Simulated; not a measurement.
A crystal relaxed with r2SCAN has space group Fm-3m (No. 225) and a = 9.027 Å.

```csv
atom,site,x,y,z
Xx,8c,0.2500,0.7500,0.7500
Na,4b,0.5000,0.0000,0.0000
Y,4a,0.0000,0.0000,0.0000
F,24e,0.2411,0.0000,0.0000
```

The r2SCAN gap is direct at Γ: 8.09 eV. With HSE06 the valence top lies at Γ–X (0.04 of the way from Γ) and the conduction bottom at Γ, 9.301 eV higher; the smallest vertical gap, at Γ, is 9.302 eV. Least and direct gap differ so little that the kind isn't settled. The PBE0 gap is indirect, 10.060 eV (Γ–X (0.04 of the way from Γ) to Γ), below the direct gap of 10.062 eV at Γ. Least and direct gap differ so little that the kind isn't settled. Meshes: r2SCAN 6×6×6, HSE06 4×4×4, PBE0 4×4×4. r2SCAN's ε∞ is 2.2 in all directions.

Question: Which element is Xx?
A. Cs
B. H
C. Li
D. Rb

Answer: A. Xx is Cs: Cs2NaYF6 (started from an entry of an open crystallographic database). Cs has 12 F at 3.19 Å; Na has 6 F at 2.34 Å; Y has 6 F at 2.18 Å; F has 1 Y at 2.18 Å and 1 Na at 2.34 Å and 4 Cs at 3.19 Å.

Spin-unpolarised throughout; all numbers are computed.

The runs are scalar-relativistic, without spin-orbit coupling.

Where an edge lies off the special points, it is a point of the mesh or the k point where a search put PBE's edge or least direct gap, reused for the other functionals, whose own edges may lie a little apart.

The meshes of the hybrids are coarse, so their gaps aren't converged to the digits shown.

For a response run the program warns that the ground state's bands aren't all converged, so ε∞ carries an extra error.

Timing: 7 timed runs behind this (inputs of 10 atoms) needed 7.1 to 70 s of wall time each (median 16 s), on 2 threads of AMD EPYC 7R13 (Zen 3), plus one NVIDIA H100 GPU for 3 of the runs. For example: PBE band structure, 7.1 s on 2 threads; PBE relaxation, 15 s on 2 threads; r2SCAN relaxation, 16 s on 2 threads; HSE06 single point, 70 s on one NVIDIA H100 GPU, with 2 threads. This isn't a like-for-like benchmark. The hosts were shared, and the program was a development build.
